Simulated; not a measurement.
# VS (P6_3/mmc): equation of state

How stiff is VS in PBE, and what volume does it want? The cell is scaled to several volumes.

All numbers are computed with an electronic-structure code; they aren't measurements. Logs are shortened: lines on timing, memory, paths and dates and some standing lists are left out, and cuts for length are marked.

## Step 1: The crystal as given

Symmetry: P6_3/mmc, No. 194, hexagonal system. The conventional cell has a = 3.340 Å, b = 3.340 Å, c = 5.785 Å, α = 90.00°, β = 90.00°, γ = 120.00°. V (site symmetry -3m) has 6 S at 2.41 Å as nearest neighbours. S (site symmetry -6m2) has 6 V at 2.41 Å as nearest neighbours.

## Step 2: Single point, PBE, collinear spin, ferromagnetic start, 13.13 Å³/atom (volume scaled by 0.94)

The input, input.yaml:

```yaml
crystal:
  lattice:
    - [3.2718176031, 0.0, 0.0]
    - [-1.6359088016, 2.8334771608, 0.0]
    - [0.0, 0.0, 5.6669056389]
  atoms:
    - { symbol: V, position: [0.0, 0.0, 0.5], spin: 2.0 }
    - { symbol: V, position: [0.0, 0.0, 0.0], spin: 2.0 }
    - { symbol: S, position: [0.6666666667, 0.3333333333, 0.75] }
    - { symbol: S, position: [0.3333333333, 0.6666666667, 0.25] }
hamiltonian:
  xc: pbe
  pseudopotentials: { kind: paw }
magnetization:
  spin_polarized: true
kpoints:
  mp_grid: { grid: [9, 9, 5] }
scf:
  occupations: { method: fermi_dirac, width: 0.05 }
output:
  forces: true
  stress: true
  eigenvalues: true
```

Potentials or basis: built-in PAW.

Command:

```
$ dft run input.yaml --threads 2 --pin off --max-ram 5120MiB --backend cpu --events-out ev --progress --plain --runs-dir out
```

What it wrote:

```text
Warning: RAYON_NUM_THREADS=2 ignored (pool sized by the plan → 2); use --threads N
Engine: dft, x86_64-unknown-linux-gnu
Pseudopotentials: kind: paw
Pseudopotential: V, paw, valence charge 13, recommended cutoff 420 eV (normal), V.paw
Pseudopotential: S, paw, valence charge 6, recommended cutoff 420 eV (normal), S.paw
Functional definition: PBE
  parameter kappa = 0.804
  parameter beta = 0.06672455060314922
  exchange = pbe_x(kappa = kappa, mu = beta*pi^2/3)
  correlation = pbe_c(beta = beta)
Crystal: 4 atoms, lattice volume = 52.536 Å³
Basis set: ecut = 420 eV, 1051 PW (Γ), exchange–correlation on 48×48×80 points (8 copies of the dense FFT grid, shifted against one another)
Bands: 26, of which v1, the nominal top of the filled ones, is band 19 counted from 1 (18 counted from 0)
Symmetry: 24 space group operations
Space group: P63/mmc (ITA 194), of the structure as read, at distance tolerance 3.7e-5 Å
Magnetic group: BNS 194.263 (UNI 1493), of the structure as read, at distance tolerance 3.7e-5 Å
k-points: 36 of 405
Non-local potential: V, projectors of the file, l = 0: 3, l = 1: 2, l = 2: 3, l = 3: 1
Non-local potential: S, projectors of the file, l = 0: 2, l = 1: 2, l = 2: 2
PAW form: soft (Blöchl's): semilocal exchange-correlation on the pseudo side does not see the compensation charge
PAW one-centre angular grid: V, 590 points (default); XC on 64 Gauss nodes
PAW one-centre angular grid: S, 110 points (default); XC on 64 Gauss nodes
Initial density: superposition of atomic densities (chi_scale 0.1, normalization cell, long waves kept (reshape's long-wave potential 0.00 eV rms))
Starting moments: Σ|m| = 4 μB on 2 of 4 sites
Initial wavefunctions: pseudopotential atomic-orbital guess
Functional: x = pbe(κ = 0.804, μ = 0.2195149727645171), c = pbe(β = 0.06672455060314922)
iter 1 solved again at ethr=1.86e-3 eV; its pass at ethr=3.10e-3 eV (dr2=7.08e-1 eV) is discarded
SCF iter   1: F=—  HF=-7630.661805 eV  |F-HF|=—  |Δ(HF+E_count)|=         —  Δρ=8.63e-2 (↑6.86e-2 ↓8.63e-2)  dr2=7.13e-1  dr2_m=2.74e0  M=0.964 μB ∫|m|=1.139 μB  β_m=0.30  ethr=1.86e-3  ⟨swp⟩=1.0  Hψ=9852  notcnv=0
Mixer restart at iter 1: flushing history
preconditioner: auto → Kerker (q_TF=auto, 2.585 Å⁻¹)  [metal: Δε(μ)=0.030 eV  Ē_g=8.219 eV  σ=0.050 eV  W_gap=0.15  n_scr=22 (ndim 8)  ℏωp=24.0 eV  f_vac=0.000  D(μ)=2.86/eV (n_scr^D=34)]
spin=Collinear: Kerker preconditioning applied to the charge; magnetization (m = ρ↑ − ρ↓) channel mixes plain (no charge-response kernel on spin).
SCF iter   2: F=—  HF=-7631.353120 eV  |F-HF|=—  |Δ(HF+E_count)|=   6.91e-1  Δρ=6.42e-2 (↑4.96e-2 ↓6.42e-2)  dr2=5.38e-1  dr2_m=1.47e0  M=0.915 μB ∫|m|=1.053 μB  β_m=0.65  ethr=1.86e-3  ⟨swp⟩=2.0  Hψ=2467  notcnv=0
SCF iter   3: F=—  HF=-7632.251312 eV  |F-HF|=—  |Δ(HF+E_count)|=   8.98e-1  Δρ=1.20e-2 (↑1.20e-2 ↓1.11e-2)  dr2=4.29e-2  dr2_m=5.50e-2  M=0.356 μB ∫|m|=0.411 μB  β_m=0.78  ethr=1.42e-3  ⟨swp⟩=2.6  Hψ=3526  notcnv=0
SCF iter   4: F=—  HF=-7632.225237 eV  |F-HF|=—  |Δ(HF+E_count)|=   2.61e-2  Δρ=4.64e-3 (↑4.64e-3 ↓1.88e-3)  dr2=1.24e-2  dr2_m=3.03e-3  M=0.113 μB ∫|m|=0.135 μB  β_m=0.89  ethr=1.13e-4  ⟨swp⟩=2.3  Hψ=3761  notcnv=0
SCF iter   5: F=—  HF=-7632.253809 eV  |F-HF|=—  |Δ(HF+E_count)|=   2.86e-2  Δρ=3.36e-3 (↑3.36e-3 ↓2.68e-3)  dr2=8.97e-4  dr2_m=4.25e-3  M=0.096 μB ∫|m|=0.111 μB  β_m=0.95  ethr=3.26e-5  ⟨swp⟩=2.0  Hψ=3201  notcnv=0
SCF iter   6: F=—  HF=-7632.253889 eV  |F-HF|=—  |Δ(HF+E_count)|=   8.01e-5  Δρ=1.03e-3 (↑5.02e-4 ↓1.03e-3)  dr2=1.75e-4  dr2_m=2.59e-4  M=0.026 μB ∫|m|=0.030 μB  β_m=0.97  ethr=2.36e-6  ⟨swp⟩=2.1  Hψ=3268  notcnv=0
SCF iter   7: F=—  HF=-7632.253822 eV  |F-HF|=—  |Δ(HF+E_count)|=   6.71e-5  Δρ=6.24e-4 (↑6.24e-4 ↓2.18e-4)  dr2=3.75e-4  dr2_m=2.83e-5  M=0.010 μB ∫|m|=0.012 μB  β_m=0.84  ethr=4.59e-7  ⟨swp⟩=2.0  Hψ=3317  notcnv=0
SCF iter   8: F=—  HF=-7632.253853 eV  |F-HF|=—  |Δ(HF+E_count)|=   3.12e-5  Δρ=7.82e-5 (↑7.82e-5 ↓5.04e-5)  dr2=9.83e-6  dr2_m=3.59e-7  M=0.002 μB ∫|m|=0.002 μB  β_m=0.92  ethr=4.59e-7  ⟨swp⟩=2.0  Hψ=3076  notcnv=0
SCF iter   9: F=—  HF=-7632.253855 eV  |F-HF|=—  |Δ(HF+E_count)|=   1.50e-6  Δρ=3.59e-5 (↑3.59e-5 ↓2.10e-5)  dr2=6.02e-7  dr2_m=2.99e-7  M=0.001 μB ∫|m|=0.001 μB  β_m=0.96  ethr=2.59e-8  ⟨swp⟩=2.1  Hψ=2509  notcnv=0
SCF iter  10: F=—  HF=-7632.253855 eV  |F-HF|=—  |Δ(HF+E_count)|=   9.55e-8  Δρ=4.03e-6 (↑3.16e-6 ↓4.03e-6)  dr2=2.13e-8  dr2_m=1.09e-9  M=-0.000 μB ∫|m|=0.000 μB  β_m=0.98  ethr=1.58e-9  ⟨swp⟩=2.1  Hψ=2663  notcnv=0
SCF iter  11: F=—  HF=-7632.253855 eV  |F-HF|=—  |Δ(HF+E_count)|=   1.98e-8  Δρ=9.44e-7 (↑9.44e-7 ↓8.53e-7)  dr2=1.70e-9  dr2_m=1.70e-11  M=0.000 μB ∫|m|=0.000 μB  β_m=0.99  ethr=5.62e-11  ⟨swp⟩=2.0  Hψ=2628  notcnv=0
SCF iter  12: F=-7632.253855 eV  HF=-7632.253855 eV  |F-HF|=4.18e-11  |Δ(HF+E_count)|=  6.42e-10  Δρ=2.02e-7 (↑1.87e-7 ↓2.02e-7)  dr2=7.20e-11  dr2_m=8.03e-13  M=0.000 μB ∫|m|=0.000 μB  ethr=4.49e-12  ⟨swp⟩=1.0  Hψ=4764  notcnv=0
SCF 1 converged in 12 iterations: F = -7632.253855 eV  dr2 = 7.20e-11
WARN: the starting moments were not kept: the SCF closed with an absolute magnetisation of 2.3e-6 μB, where they sum to 4 μB in size (2 sites). That is at most 0.1 of that sum. Measured as dr2_m measures the in/out step, that magnetisation stands 1.6e-12 eV from none, at or under the dr2_threshold of 1.0e-7 eV: it is no larger than a step whose dr2_m would equal this threshold. The system may hold no moment; this SCF shows only that its start led to no more than that. To try another start: raise the starting moments (crystal.atoms[].spin, magnetization.per_species, magnetization.initial_magnetization, or on a non-collinear deck that types none of these the spinor_matrix: blocks that start its atoms; where the total moment is fixed, keep their sum and leave initial_magnetization as it is; typed ones take the place of any that the run laid by itself, positive ones on a crystal's lanthanoids without a Hubbard term where scf.initial_density.shell_occupations: [] is typed) or, if the notice of its spin-set hold's release reads "site moments contracting" or "site moments show no strong build", lengthen the hold (scf.mixing.spin_hold: { on: { confirm: 4 } }). Each may lead to a state that holds a moment. A second SCF, from the converged charge density, with the starting moments and any scf.initial_density.shell_occupations laid on it anew, would have followed, and was not run: the deck does not ask for one (magnetization.retry_lost_moments is false, the default). To let it run, set magnetization.retry_lost_moments: true and run the deck again, where that key's refused combinations let it; where memory then withholds it, that run's warning says so.
SCF converged after 12 iterations
Magnetization: 0.0000 μB (19.0000 up, 19.0000 down)
Absolute magnetization: 0.0000 μB (∫|ρ↑−ρ↓|, with the PAW one-centre terms)
Spin contamination: 0.0000 ħ² per cell (⟨S²⟩ above its minimum at these occupations)
Per-site moments (μB) at R_I (Å): [(7.387309750388026e-7, 0.9740047617949265), (7.387309750590998e-7, 0.9740047617949265), (9.810301241314709e-8, 0.9740047617949265), (9.810301241566652e-8, 0.9740047617949265)]
Free energy (F): -7632.253855 eV
Harris-Foulkes:  -7632.253855 eV  (|F-HF|=4.18e-11)
Internal energy: -7632.222027 eV  (E = F + TS)
E sigma→0 (E₀):  -7632.237941 eV
Entropy (-TS):   -0.031828 eV (-7.957 meV/atom)
Fermi energy:    15.598283 eV
--- Per-component energies (eV) ---
  E_band       = -261.318600
  E_kinetic    = 900.895339
  E_local      = -2289.407084  (includes V_loc(G=0)·N_el)
  E_nonlocal   = -32.613989
  E_hartree    = 1041.278846
  E_xc         = -459.856555
  E_vxc        = -512.352724  (∫ρ·V_xc dr)
  E_paw        = -3429.311475  (= ΣΔE_a)
  E_vpaw       = -410.398760  (= ΣTr[D̂ρ^β])
  E_aug_tail   = 0.000537  (compensation charges beyond the density's cutoff)
  E_ewald      = -3363.207645
  E_smearing   = -0.031828  (= −TS)
  E_closure    = 0.000000  (closes the sum)
  Σ components = -7632.253855   (vs F -7632.253855, Δ=0.00e0)
--- Forces (eV/Å), atoms counted from 1 ---
  atom   1  V      0.00000000    -0.00000000     0.00000000
  atom   2  V      0.00000000    -0.00000000    -0.00000000
  atom   3  S      0.00000000     0.00000000     0.00000000
  atom   4  S     -0.00000000    -0.00000000     0.00000000
  max |Σ_I F_I| component: 4.63e-18 eV/Å
--- Stress (GPa, compression-positive) ---
       -0.590156       0.000000       0.000000
        0.000000      -0.590156       0.000000
        0.000000       0.000000      20.348113
  P = ⅓ Tr σ = 6.3893 GPa (63.893 kbar)
--- Band table (eV; the first three rows and the last of 72) ---
  k-point 0 ↑: bands = ["-48.9730", "-48.9385", "-23.0642", "-22.8250", "-22.8250", "-22.7895", "-22.7895", "-22.7317", "-1.0412", "0.9563", "6.9787", "10.5096", "10.5096", "12.8001", "13.0249", "13.6128", "13.6128", "14.3699", "14.3699", "14.4217", "14.4217", "16.3456", "16.3456", "17.7285", "19.3829", "19.6168"]
  k-point 1 ↑: bands = ["-48.9697", "-48.9418", "-23.0331", "-22.8216", "-22.8216", "-22.7929", "-22.7929", "-22.7641", "-0.8974", "0.6868", "7.4551", "10.6612", "10.6612", "11.6784", "12.7829", "12.7829", "13.8445", "14.4943", "14.4943", "15.2213", "15.2213", "16.3038", "16.3038", "17.0250", "19.2622", "19.2622"]
  k-point 2 ↑: bands = ["-48.9611", "-48.9505", "-22.9510", "-22.8483", "-22.8128", "-22.8128", "-22.8018", "-22.8018", "-0.4901", "0.0980", "8.6462", "10.1639", "11.1095", "11.1095", "11.8328", "11.8328", "14.7709", "14.8397", "14.8397", "15.2866", "15.2866", "15.8649", "17.1022", "17.1022", "18.3227", "18.3227"]
  k-point 35 ↓: bands = ["-48.9482", "-48.9379", "-22.9203", "-22.8992", "-22.8992", "-22.8840", "-22.8840", "-22.8243", "1.2947", "1.2947", "8.3901", "8.3901", "8.8841", "9.5984", "10.1325", "10.1325", "14.7724", "14.7724", "15.6585", "16.1497", "16.5281", "16.5281", "16.9975", "16.9975", "19.2765", "19.2765"]
```

It took 4.7 s on 2 threads of Intel Xeon at 2.70GHz, shared host; peak memory 0.43 GiB.

Results:

```
Free energy            : -7632.2539 eV
Pressure               : 6.4 GPa
Band gap on the k mesh : none (metal or under the smearing width)
Net moment             : 0.00 μB per cell
Absolute moment        : 0.00 μB per cell
```

Caveat: the starting moments weren't kept.

## Step 3: Single point, PBE, collinear spin, ferromagnetic start, 13.41 Å³/atom (volume scaled by 0.96)

Changes to input.yaml since step 2:

```diff
@@ -2,5 +2,5 @@
   lattice:
-    - [3.2718176031, 0.0, 0.0]
-    - [-1.6359088016, 2.8334771608, 0.0]
-    - [0.0, 0.0, 5.6669056389]
+    - [3.2948593313, 0.0, 0.0]
+    - [-1.6474296657, 2.8534318828, 0.0]
+    - [0.0, 0.0, 5.70681474]
   atoms:
```

Potentials or basis: built-in PAW.

Command:

```
$ dft run input.yaml --threads 2 --pin off --max-ram 5120MiB --backend cpu --events-out ev --progress --plain --runs-dir out
```

Wall time 5.6 s (2 threads of Intel Xeon at 2.70GHz, shared host); peak memory 0.43 GiB.

Results (log left out):

```
Free energy            : -7632.2850 eV
Pressure               : 2.6 GPa
Band gap on the k mesh : none (metal or under the smearing width)
Net moment             : 0.00 μB per cell
Absolute moment        : 0.00 μB per cell
```

Caveat: the starting moments weren't kept.

## Step 4: Single point, PBE, collinear spin, ferromagnetic start, 13.69 Å³/atom (volume scaled by 0.98)

Changes to input.yaml since step 3:

```diff
@@ -2,5 +2,5 @@
   lattice:
-    - [3.2948593313, 0.0, 0.0]
-    - [-1.6474296657, 2.8534318828, 0.0]
-    - [0.0, 0.0, 5.70681474]
+    - [3.3175832172, 0.0, 0.0]
+    - [-1.6587916086, 2.8731113452, 0.0]
+    - [0.0, 0.0, 5.7461733268]
   atoms:
```

Command:

```
$ dft run input.yaml --threads 2 --pin off --max-ram 5120MiB --backend cpu --events-out ev --progress --plain --runs-dir out
```

Wall time 6.5 s (2 threads of Intel Xeon at 2.70GHz, shared host); peak memory 0.44 GiB.

The run converged. Its results:

```yaml
Free_energy: -7632.2913 eV
Pressure: -0.8 GPa
Band_gap_on_the_k_mesh: none (metal or under the smearing width)
Net_moment: 0.00 μB per cell
Absolute_moment: 0.00 μB per cell
```

Caveat: the starting moments weren't kept.

## Step 5: Single point, PBE, collinear spin, ferromagnetic start, 13.97 Å³/atom

Changes to input.yaml since step 4:

```diff
@@ -2,5 +2,5 @@
   lattice:
-    - [3.3175832172, 0.0, 0.0]
-    - [-1.6587916086, 2.8731113452, 0.0]
-    - [0.0, 0.0, 5.7461733268]
+    - [3.34, 0.0, 0.0]
+    - [-1.67, 2.8925248486, 0.0]
+    - [0.0, 0.0, 5.785]
   atoms:
```

Command:

```
$ dft run input.yaml --threads 2 --pin off --max-ram 5120MiB --backend cpu --events-out ev --progress --plain --runs-dir out
```

Run time: 6.7 s. Hardware: 2 threads of Intel Xeon at 2.70GHz, shared host; peak memory 0.44 GiB.

The run converged. Its results:

| Item | Value |
| --- | --- |
| Free energy | -7632.2753 eV |
| Pressure | -3.8 GPa |
| Band gap on the k mesh | none (metal or under the smearing width) |
| Net moment | 0.00 μB per cell |
| Absolute moment | 0.00 μB per cell |

Caveat: the starting moments weren't kept.

## Step 6: Single point, PBE, collinear spin, ferromagnetic start, 14.25 Å³/atom (volume scaled by 1.02)

Changes to input.yaml since step 5:

```diff
@@ -2,5 +2,5 @@
   lattice:
-    - [3.34, 0.0, 0.0]
-    - [-1.67, 2.8925248486, 0.0]
-    - [0.0, 0.0, 5.785]
+    - [3.3621198499, 0.0, 0.0]
+    - [-1.681059925, 2.9116812006, 0.0]
+    - [0.0, 0.0, 5.8233123748]
   atoms:
```

Potentials or basis: built-in PAW.

Command:

```
$ dft run input.yaml --threads 2 --pin off --max-ram 5120MiB --backend cpu --events-out ev --progress --plain --runs-dir out
```

Run time: 6.6 s. Hardware: 2 threads of Intel Xeon at 2.70GHz, shared host; peak memory 0.44 GiB.

The run converged. Its results:

| Property | Result |
| --- | --- |
| Free energy | -7632.2396 eV |
| Pressure | -6.4 GPa |
| Band gap on the k mesh | none (metal or under the smearing width) |
| Net moment | 0.00 μB per cell |
| Absolute moment | 0.00 μB per cell |

Caveat: the starting moments weren't kept.

## Step 7: Single point, PBE, collinear spin, ferromagnetic start, 14.53 Å³/atom (volume scaled by 1.04)

Changes to input.yaml since step 6:

```diff
@@ -2,5 +2,5 @@
   lattice:
-    - [3.3621198499, 0.0, 0.0]
-    - [-1.681059925, 2.9116812006, 0.0]
-    - [0.0, 0.0, 5.8233123748]
+    - [3.3839524088, 0.0, 0.0]
+    - [-1.6919762044, 2.9305887511, 0.0]
+    - [0.0, 0.0, 5.8611271511]
   atoms:
```

Command:

```
$ dft run input.yaml --threads 2 --pin off --max-ram 5120MiB --backend cpu --events-out ev --progress --plain --runs-dir out
```

Wall time 20 s (2 threads of Intel Xeon at 2.70GHz, shared host); peak memory 0.6 GiB.

It converged, with:

```
Free energy            : -7632.1861 eV
Pressure               : -8.8 GPa
Band gap on the k mesh : none (metal or under the smearing width)
Net moment             : 0.00 μB per cell
Absolute moment        : 0.00 μB per cell
```

Caveat: the starting moments weren't kept.

(Continued in part 2 of 2.)
